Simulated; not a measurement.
A 4-atom cell of Zn2SeS (P-4m2) from a materials database was relaxed with 4 functionals, cell and atoms free, the symmetry of the start kept (meshes: PBE 6×6×4, r2SCAN 6×6×4, PBEsol 6×6×4, LDA 6×6×4). Calculated for a static, non-magnetic cell.

The LDA result:
```xyz
4
Lattice="3.8424 0.0000 0.0000 0.0000 3.8424 0.0000 0.0000 0.0000 5.4278" Properties=species:S:1:pos:R:3 pbc="T T T"
Zn    1.9212    0.0000    4.1434
Zn    0.0000    1.9212    1.2845
Se    0.0000    0.0000    2.7139
S     1.9212    1.9212    0.0000
```

It is tetragonal, P-4m2 (No. 115); a = 3.842 Å, c = 5.428 Å in the conventional setting, 20.03 Å³ an atom. Zn has 2 S at 2.31 Å and 2 Se at 2.39 Å; Se has 4 Zn at 2.39 Å; S has 4 Zn at 2.31 Å.

Question: Order the functionals by the relaxed volume, smallest first.
A. LDA
B. r2SCAN
C. PBEsol
D. PBE

Answer: A (20.03 Å³/atom), C (20.74 Å³/atom), B (21.10 Å³/atom), D (21.80 Å³/atom).

Question: How does the cell change with PBEsol?

Answer: a = 3.887 Å, c = 5.491 Å; the volume differs by +3.5 % from LDA's. Around Zn lie 2 S at 2.34 Å and 2 Se at 2.42 Å; around Se lie 4 Zn at 2.42 Å; around S lie 4 Zn at 2.34 Å.

Question: What lattice does r2SCAN give?

Answer: a = 3.909 Å, c = 5.523 Å; the volume differs by +5.3 % from LDA's. Zn is surrounded by 2 S at 2.35 Å and 2 Se at 2.43 Å; Se is surrounded by 4 Zn at 2.43 Å; S is surrounded by 4 Zn at 2.35 Å.

Question: Held at the r2SCAN cell, what mean stress do LDA and PBE find, and does its sign point to their own minimum?

Answer: Yes. LDA -3.63 GPa, and its relaxed volume is -5.0 % from r2SCAN's; PBE +2.25 GPa, and its relaxed volume is +3.3 % from r2SCAN's. Compression counts positive, so a positive stress asks for a larger cell.

Wall times with 4 atoms in the input: PBE relaxation, 8.9 s; LDA single point, 12 s; PBE band structure, 20 s; LDA relaxation, 31 s; PBEsol relaxation, 35 s; r2SCAN relaxation, 60 s. They ran on 2 threads of Arm Neoverse N1 or Intel Xeon Platinum 8488C (Sapphire Rapids). Launch command: `dft run input.yaml --threads 2 --pin off --max-ram 2211MiB --backend cpu --events-out ev --progress --plain --runs-dir out`. Each time covers all that its run computed. The hosts were shared with other jobs. The program was a development build.
